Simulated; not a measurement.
Runs of the program on WS2. The cell holds a slab with vacuum, 12 atoms: a = 3.183 Å, b = 3.183 Å, c = 35.181 Å, α = 90.00°, β = 90.00°, γ = 120.00°.

```tsv
task	level	cell	cutoff (eV)	points for each segment of the path	gap on the mesh (eV)	relaxed volume (Å³/atom)	largest force (eV/Å)
relaxation of cell and atoms	LDA	relaxed	420	-	1.06	(a)	0.01
band structure	r2SCAN	as given	500	10	1.54	-	0.17
relaxation of cell and atoms	r2SCAN	relaxed	500	-	(b)	25.80	-
relaxation of cell and atoms	PBE	relaxed	420	-	1.83	(c)	-
band structure	LDA	as given	420	10	1.35	-	0.54
```

Alike in all rows: potentials or basis built-in PAW; no spin polarisation; k mesh 10 × 10 × 1; smearing fermi-dirac 0.05 eV.

Task: Fill in the values left out.

Result: (a) 23.52; (b) 1.58; (c) 27.75.

Caveats: spin-orbit coupling is left out, which moves the levels of the heavy elements; the PAW data sets come from PBE, with cores solved anew for the run's functional, which leaves a small shift of forces and pressure (some runs); the plane-wave basis is chosen anew once the cell has moved, so the energies of steps on either side of that aren't comparable (some runs); the k mesh misses the band edges, so the gap on the mesh is wider than the one along the path (some runs).

A k mesh can miss the band edges, and the runs leave out spin-orbit coupling on W.

Wall time of the runs with 12 atoms in the input: LDA band structure, 39 s; r2SCAN band structure, 43 s; LDA cell relaxation, 1.8 min; r2SCAN cell relaxation, 2.2 min; PBE cell relaxation, 2.6 min. They ran on 4 threads of Intel Xeon at 2.5 GHz (Skylake/Cascade Lake) or Intel Xeon at 2.7 GHz. Each time covers all that its run computed. The hosts were shared, and the program was a development build.
